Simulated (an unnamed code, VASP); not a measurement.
# Al18Ga17N36 (V_Ga hop (3.1 A)) in two plane-wave programs, part 3 of 3

Aim: how closely do two programs agree when they are given the same cell, functional and k mesh? The unnamed-code run is a path of several images between two structures; VASP solves one of them, and the two are compared there.

VASP 6.6.1 and the unnamed code.

So far. Step 6 (VASP: single point, PBEsol, pair 2): The run ends at a pressure of 5.80 GPa, with forces up to 1.2 eV/Å.

## Step 9: VASP: single point, PBEsol, pair 3

Level of this step: PBEsol; plane waves and PAW (Al, Ga_d, N) (VASP).

The same cell, functional and mesh now go to VASP, with its own data sets.

The input, INCAR:

```
SYSTEM = Al18Ga17N36
PREC = Accurate
ENCUT = 520
EDIFF = 1E-06
NELM = 120
ISMEAR = 0
SIGMA = 0.01
LREAL = Auto
ALGO = Normal
GGA = PS
NELECT = 458
NBANDS = 278
LORBIT = 11
LWAVE = .FALSE.
LCHARG = .FALSE.
ISIF = 2
ISYM = 0
LASPH = .TRUE.
GGA_COMPAT = .FALSE.
EFERMI = MIDGAP
```

The input, POSCAR:

```
Al18Ga17N36
1.0
    9.4400564763      0.0000000000      0.0000000000
   -4.7200282382      8.1753287217      0.0000000000
    0.0000000000      0.0000000000     10.1926360246
Al Ga N
18 17 36
Direct
    0.0036492181      0.0073175039      0.5007991051
    0.0019850420      0.0044450812      0.9988202243
    0.9965126604      0.3394395619      0.5089858980
    0.9982998017      0.3353821104      0.9937331202
    0.9953126112      0.6629976830      0.5024567725
    0.9939564029      0.6618769941      0.9924536671
    0.3308457803      0.9972703238      0.5019695580
    0.3306033330      0.9963053473      0.9962859436
    0.3422896569      0.3390843469      0.5109440764
    0.3368725552      0.3355337863      0.9924167777
    0.3313837586      0.6648575470      0.5011508296
    0.3307611425      0.6629875305      0.9985213811
    0.6668168592      0.9983819611      0.5017895261
    0.6656793837      0.9967447181      0.9969688877
    0.6694395613      0.3298216001      0.4939941923
    0.6650389704      0.3278008862      0.0016834679
    0.6708495607      0.6687775117      0.4993685625
    0.6680001891      0.6630952937      0.9955614991
    0.2249239706      0.1148594793      0.2500710311
    0.2334972720      0.1230603728      0.7531550211
    0.2212283987      0.4426930247      0.2511524981
    0.2180979650      0.4374041854      0.7537950910
    0.2189158586      0.7759599908      0.2470392344
    0.2059857621      0.7630325596      0.7496949741
    0.5518732226      0.1054928835      0.2481244296
    0.5518898654      0.1034206732      0.7490100678
    0.5553277955      0.4447474987      0.2489821077
    0.5548830523      0.7761842020      0.2470137258
    0.5535631056      0.7653733829      0.7485098047
    0.8889480710      0.1144435939      0.2495888202
    0.8899187756      0.1241476685      0.7522368092
    0.8889788063      0.4452541450      0.2517947265
    0.6790022927      0.4779202321      0.7332995098
    0.8904565805      0.7812668111      0.2472009198
    0.9040322923      0.7994778219      0.7495625255
    0.2247410459      0.1119595347      0.0581377574
    0.0015595667      0.0038473071      0.3138510972
    0.2255840045      0.1133140980      0.5576260141
    0.0064831437      0.0140777214      0.8144253341
    0.2224206561      0.4429728912      0.0598950064
    0.0003136366      0.3341663795      0.3176507031
    0.2235171815      0.4449199688      0.5574673702
    0.0034264026      0.3354641866      0.8161521691
    0.2188802528      0.7737118855      0.0553358325
    0.9991432862      0.6697980211      0.3134301070
    0.2199493128      0.7749745870      0.5556683263
    0.9892877606      0.6703851535      0.8119426594
    0.5512732810      0.1020510647      0.0584463135
    0.3304942649      0.9976177105      0.3148294506
    0.5533574981      0.1067898344      0.5546349331
    0.3265351824      0.9901616188      0.8113507615
    0.5570165454      0.4443646395      0.0590931530
    0.3360584919      0.3357001404      0.3201623203
    0.5708879226      0.4492013869      0.5553539817
    0.3393155848      0.3390995145      0.8126741679
    0.5550493690      0.7735852851      0.0546326778
    0.3331076338      0.6675497935      0.3138274527
    0.5550311091      0.7746015134      0.5555014411
    0.3322159496      0.6649918536      0.8134947603
    0.8867293355      0.1107906521      0.0583730252
    0.6657642577      0.9975223015      0.3147646980
    0.8883104334      0.1125746782      0.5572144425
    0.6637607165      0.9893607948      0.8117004257
    0.8876788989      0.4438424586      0.0609017136
    0.6620617197      0.3277923239      0.3082387120
    0.8825382464      0.4457004879      0.5454110190
    0.6518220496      0.3060017628      0.8266887957
    0.8894351408      0.7801362144      0.0565133493
    0.6680750632      0.6683617486      0.3133137485
    0.8928921594      0.7856725055      0.5549998044
    0.6787509979      0.6679662905      0.8101932591
```

The input, KPOINTS:

```
Points of the shifted mesh
1
Reciprocal
 0.2500000000  0.2500000000  0.2500000000 1
```

The projector-augmented-wave data sets are Al, Ga_d and N (PBE family, release 64).

Started as:

```bash
$ export OMP_NUM_THREADS=3
$ mpirun -np 1 vasp_std
```

Output:

```text
[... set-up lines as in an earlier step ...]
 entering main loop
       N       E                     dE             d eps       ncg     rms          rms(c)
DAV:   1     0.771154055259E+04    0.77115E+04   -0.16423E+05   564   0.246E+03
DAV:   2     0.169662255573E+04   -0.60149E+04   -0.56712E+04   556   0.743E+02
DAV:   3    -0.293067488385E+03   -0.19897E+04   -0.18583E+04   748   0.288E+02
DAV:   4    -0.545338054674E+03   -0.25227E+03   -0.24828E+03   704   0.110E+02
DAV:   5    -0.564635114945E+03   -0.19297E+02   -0.19174E+02   904   0.336E+01BRMIX: very serious problems
 the old and the new charge density differ
 old charge density:   455.00000 new  458.00000
    0.472E+01
DAV:   6    -0.486081037959E+03    0.78554E+02   -0.28893E+02  1064   0.669E+01    0.151E+01
DAV:   7    -0.488467007677E+03   -0.23860E+01   -0.43201E+01   656   0.152E+01    0.116E+01
DAV:   8    -0.487970907919E+03    0.49610E+00   -0.64525E+00   856   0.169E+01    0.316E+00
DAV:   9    -0.487746305851E+03    0.22460E+00   -0.11581E+00   920   0.872E+00    0.134E+00
[...]
DAV:  19    -0.487767329929E+03    0.33266E-04   -0.65076E-05   904   0.109E-01    0.339E-02
DAV:  20    -0.487767326134E+03    0.37946E-05   -0.25715E-05   968   0.418E-02    0.245E-02
DAV:  21    -0.487767326150E+03   -0.15507E-07   -0.67115E-06   544   0.100E-02
   1 F= -.48776733E+03 E0= -.48776733E+03  d E =0.000000E+00
```

OUTCAR, selected parts (step 9):

```text
 POSITION                                       TOTAL-FORCE (eV/Angst)
 -----------------------------------------------------------------------------------
     -0.00009      0.05982      5.10446         0.008136     -0.027398      0.005448
     -0.00224      0.03634     10.18061         0.002786     -0.010031     -0.014473
      7.80497      2.77503      5.18791         0.042393     -0.018534     -0.054567
      7.84099      2.74186     10.12876         0.003817      0.003616      0.027815
      6.26644      5.42022      5.12136         0.021448     -0.034133      0.042694
      6.25893      5.41106     10.11572         0.026170      0.004154     -0.002205
     -1.58394      8.15301      5.11639         0.009692     -0.005557      0.001747
     -1.58168      8.14512     10.15478         0.009108      0.000615     -0.004021
      1.63075      2.77213      5.20787        -0.032008     -0.028253     -0.021578
      1.59637      2.74310     10.11534         0.017430      0.000719     -0.002461
     -0.00986      5.43543      5.10805        -0.008566      0.001615     -0.000488
     -0.00692      5.42014     10.17757         0.000028      0.004456     -0.000302
      1.58240      8.16210      5.11456         0.011128      0.016617     -0.002973
      1.57939      8.14872     10.16174         0.009504      0.011060      0.006406
[...]
-----------------------------------------------------------------------------------
    total drift:                               -0.005786     -0.004045     -0.002855

  FREE ENERGIE OF THE ION-ELECTRON SYSTEM (eV)
  ---------------------------------------------------
  free  energy   TOTEN  =      -487.7673261497 eV

  energy  without entropy=     -487.7673261497  energy(sigma->0) =     -487.76732615

[... 1 part as in an earlier step ...]
```

The run ends at a pressure of 5.84 GPa, with forces up to 1.2 eV/Å.

## Step 10: Comparison

Forces on 9 of the 71 atoms, those with the largest forces and the largest differences (eV/Å; atoms numbered as in POSCAR):

```csv
atom,"unnamed code x, y, z","VASP x, y, z"
Al15,"0.107, 0.014, 0.007","0.097, 0.004, 0.007"
Ga26,"0.023, 0.014, -0.006","0.024, 0.055, 0.015"
Ga33,"-1.165, -0.195, 0.054","-1.151, -0.248, 0.096"
Ga35,"0.115, -0.097, 0.010","0.125, -0.090, 0.024"
N43,"0.061, -0.030, 0.026","0.085, -0.047, -0.008"
N47,"0.098, 0.092, 0.065","0.101, 0.117, 0.044"
N55,"0.090, 0.030, -0.046","0.074, 0.017, -0.072"
N66,"0.118, -0.040, -0.157","0.122, -0.039, -0.152"
N67,"0.040, 0.034, 0.013","0.020, 0.042, -0.051"
```

The forces differ by 10 meV/Å r.m.s., which is 12.1 % of the r.m.s. force of 0.087 eV/Å (both taken over all components). VASP's last cycles still show a density residual of 2e-03, so its state may not be settled. The cell carries a charge of -3 e against a uniform background, so its pressure also hangs on how the neutralising background is counted, and in a defect's cell a gap may be the spacing between its levels.

## Step 11: What came out

```
r.m.s. force difference (single point, PBEsol, pair 1) : 9.6 meV/Å
r.m.s. force difference (single point, PBEsol, pair 2) : 10 meV/Å
r.m.s. force difference (single point, PBEsol, pair 3) : 10 meV/Å
```

The r.m.s. force difference is 10 meV/Å (single point, PBEsol, pair 3), within the 12 meV/Å picked in this series as the mark of a large difference. 4 further pairs of this series are not shown here. Such differences can come from data sets, numerical settings and the points named under the comparisons, not from the functional's error against experiment.

[Lines on the potential files, build, host, timing and source positions are cut from VASP's logs without a mark.]

[Logs are printed without paths, hosts, clocks, repeated set-up lines and the standing remarks that a program may print on its own settings, such as how far it seeks lower states.]

[Hosts, paths, dates, database ids (printed as entryN), source tags and the programs' standing remarks are cut or masked in the printed files.]

[VASP runs that did not converge can be left out without a line of their own.]
